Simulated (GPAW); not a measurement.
Crystal: Al.

```
Al
1.0
     0.00000    2.02481    2.02481
     2.02481    0.00000    2.02481
     2.02481    2.02481    0.00000
Al
1
Direct
  0.00000 0.00000 0.00000
```

* Program: GPAW 26.7.0
* Task: relaxation of cell and atoms
* Functional: BLYP
* Potentials or basis: PAW data sets generated in the run's folder for this functional
* Cutoff: 600 eV
* Basis: pw
* k mesh: 11 × 11 × 11
* Occupations: fermi-dirac, width 0.05 eV
* Spin: no spin polarisation

At the start: pressure 3.0 GPa; volume 16.60 Å³/atom.

Question: Where does the relaxation end?

Answer: Over 4 steps the energy falls by 6.9 meV/atom and the volume is 17.40 Å³/atom (+4.8 %); space group Fm-3m (No. 225, to 0.05 Å).

Step by step:
```tsv
step	energy change (eV)	largest force (eV/Å)	pressure (GPa)	volume (Å³)
1	0.0000	0.0000	3.02	16.60
2	-0.0026	0.0000	2.34	16.76
3	-0.0057	0.0000	1.21	17.04
4	-0.0069	0.0000	-0.06	17.40
```

Final structure:
```
Al
1.0
     0.00000    2.05654    2.05654
     2.05654    0.00000    2.05654
     2.05654    2.05654    0.00000
Al
1
Direct
  0.00000 0.00000 0.00000
```

The cell as given is a measured one (16.60 Å³/atom); BLYP puts the equilibrium volume +4.8 % from it, thermal expansion not counted.

Caveat: the real-space grid changes only in steps as the cell moves.

The BLYP cell relaxation behind this took 24 s on one thread of Arm Neoverse V1. The host was shared, so the time is rough.
